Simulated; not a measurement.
**Sc2Si2O7 (C2/m): the band gap by level of theory**

All numbers come from a PAW code. The values are computed, spin-unpolarised, and not measurements.

Structure: Sc2Si2O7 (started from an entry of an open crystallographic database), at its r2SCAN minimum. Space group C2/m (No. 12), monoclinic; conventional cell a = 6.514 Å, b = 8.499 Å, c = 4.688 Å, β = 102.8°, 11.50 Å³ an atom. Sc has 6 O at 2.09–2.19 Å; Si has 4 O at 1.61–1.63 Å; O has 2 Si at 1.61 Å; O has 1 Si at 1.63 Å and 2 Sc at 2.10 Å; O has 1 Si at 1.63 Å and 2 Sc at 2.09–2.19 Å.

```cif
data_structure
_symmetry_space_group_name_H-M 'C2/m'
_symmetry_Int_Tables_number 12
_cell_length_a 6.5138
_cell_length_b 8.4986
_cell_length_c 4.6881
_cell_angle_alpha 90.000
_cell_angle_beta 102.797
_cell_angle_gamma 90.000
_cell_volume 253.08
loop_
_atom_site_label
_atom_site_type_symbol
_atom_site_symmetry_multiplicity
_atom_site_Wyckoff_symbol
_atom_site_fract_x
_atom_site_fract_y
_atom_site_fract_z
_atom_site_occupancy
Sc1 Sc 4 h 0.50000 0.80969 0.50000 1
Si1 Si 4 i 0.22396 0.00000 0.90806 1
O1 O 2 a 0.00000 0.00000 0.00000 1
O2 O 4 i 0.39388 0.00000 0.22050 1
O3 O 8 j 0.23597 0.15756 0.71321 1
```

Gaps on the r2SCAN cell, each the least over its mesh and the special points:

| level | k mesh | gap (eV) | kind | edges | least direct gap (eV) |
| --- | --- | --- | --- | --- | --- |
| LDA | 6×6×6 | 4.28 | indirect | Γ → Y | 4.48 |
| PBE | 6×6×6 | 4.41 | indirect | Γ → Y | 4.59 |
| r2SCAN | 6×6×6 | 4.95 | indirect | Γ → Y | 5.13 |
| HSE06 | 4×4×4 | 6.39 | indirect | Γ → Y | 6.58 |
| DDH-PBE0 | 4×4×4 | 7.52 | indirect | Γ → Y | 7.72 |
| PBE0 | 4×4×4 | 7.16 | indirect | Γ → Y | 7.36 |
| LC-ωPBE | 4×4×4 alone | 12.20 | indirect | Γ → Y | 12.43 |

PBE: smearing of 0.02 eV; the others have fixed occupations.
Wave cutoffs: 420 eV, 500 eV (r2SCAN).
A mesh marked alone had no extra points solved.

With HSE06 the valence top lies at Γ and the conduction bottom at Y, 6.39 eV higher; the smallest vertical gap, at Y, is 6.58 eV.

r2SCAN covers 27 % of the step from PBE to HSE06, while HSE06 needs about 7 times r2SCAN's cost (on a coarser mesh). Among these functionals the gap stays indirect.

r2SCAN (ground state on 4×4×6): ε∞: a tensor with principal values 3.18, 3.37, 3.46. Born charges, averaged over directions: Sc +3.71, Si +3.64, O -2.17 to -1.99 e. PBE (ground state on 4×4×6): The clamped-ion dielectric constant comes out as a tensor with principal values 3.37, 3.59, 3.70. Born charges, averaged over directions: Sc +3.74, Si +3.67, O -2.19 to -2.00 e.

On the PBEsol cell (a = 6.479 Å, b = 8.489 Å, c = 4.696 Å, β = 102.7°), with PBEsol: The zone-centre optical frequencies run from 136 to 1128 cm⁻¹, none imaginary (the rest of the zone wasn't tested). With the long-range field the highest mode reaches 1189 cm⁻¹. ε∞: a tensor with principal values 3.42, 3.63, 3.74. With the ions relaxed, ε⁰ is a tensor with principal values 9.2, 10.0, 12.2. Born charges, averaged over directions: Sc +3.72, Si +3.68, O -2.19 to -2.00 e.

The meshes of the hybrids are coarse, so their gaps aren't converged to the digits shown.

Run times: 13 timed runs behind this needed 9.8 s to 4.3 min of wall time each (median 90 s), on 4 threads of Arm Neoverse V1. For example: LDA single point (11 atoms), 9.8 s; r2SCAN single point (11 atoms), 20 s; PBE relaxation (11 atoms), 32 s; r2SCAN relaxation (11 atoms), 50 s; HSE06 single point (11 atoms), 2.3 min; PBEsol phonon run, 4.3 min. Launch command: `dft run input.yaml --threads 4 --pin off --max-ram 7372MiB --backend cpu --events-out ev --progress --plain --runs-dir out`. Each time covers all that its run computed. The hosts were shared, and the program was a development build.
